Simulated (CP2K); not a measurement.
**BaZn2As2 under changes of volume**

One of the cells (22.983 Å³/atom); the others are scaled copies at fixed shape and fractional positions:

```
CELL_PARAMETERS angstrom
7.40442 0.00000 0.00000
5.12576 5.34341 0.00000
-6.26509 -2.67170 2.90449
ATOMIC_POSITIONS crystal
Ba 0.00000 0.00000 0.00000
As 0.36139 0.36139 0.00000
As 0.63861 0.63861 0.00000
Zn 0.25000 0.75000 0.50000
Zn 0.75000 0.25000 0.50000
```

The cell is a database's computed one.

* Program: CP2K 2026.2
* Functional: PBEsol
* Potentials or basis: POTENTIAL_UZH Ba GTH-PBE-q10, As GTH-PBE-q5, Zn GTH-PBE-q12; TZVP-MOLOPT-PBE-GTH basis
* Density cutoff: 6123 eV
* k mesh: 9 × 9 × 9
* Occupations: fermi-dirac, width 0.05 eV
* Spin: no spin polarisation

| volume (Å³/atom) | energy over the lowest point (meV/atom) | pressure (GPa) | largest force (eV/Å) |
| --- | --- | --- | --- |
| 21.604 | ? | ? | ? |
| 22.064 | 6.95 | 2.6 | 0.592 |
| 22.523 | 1.60 | 1.2 | 0.461 |
| 22.983 | 0.00 | -0.1 | 0.340 |
| 23.443 | 1.74 | -1.1 | 0.228 |
| 23.902 | 6.44 | -2.1 | 0.124 |
| 24.362 | 16.78 | -3.2 | 0.029 |

Problem. What does the run at 21.604 Å³/atom give?

Solution. Energy over the lowest point 16.51 meV/atom; pressure 4.1 GPa; largest force 0.734 eV/Å.

Worked out: A Birch-Murnaghan fit of order 3 (a polynomial in V^(-2/3)) to the other rows has its minimum at 23.02 Å³/atom with B0 = V·E''(V) = 63 GPa (rough, since the energies scatter) at fixed shape and positions, which overstates the stiffness. It gives 14.10 meV/atom at 21.604 Å³/atom, against the run's 16.51, and -dE/dV = 2.8 GPa, against 4.1.

Energies are extrapolated to zero smearing.

Caveats: the potentials were made for another functional, which shifts forces and pressure; the basis of atomic orbitals isn't converged, which shifts pressures, moduli and gaps.

Run times: 7 timed runs behind this (PBEsol single point; inputs of 5 atoms) took 2 to 3.5 min of wall time each (median 3.3 min), on 4 MPI ranks of Arm Neoverse V2. Launch command: `OMP_NUM_THREADS=1 mpirun -n 4 cp2k.psmp -i bazn2as2_eos.inp -o bazn2as2_eos.out`. The hosts were shared with other jobs.
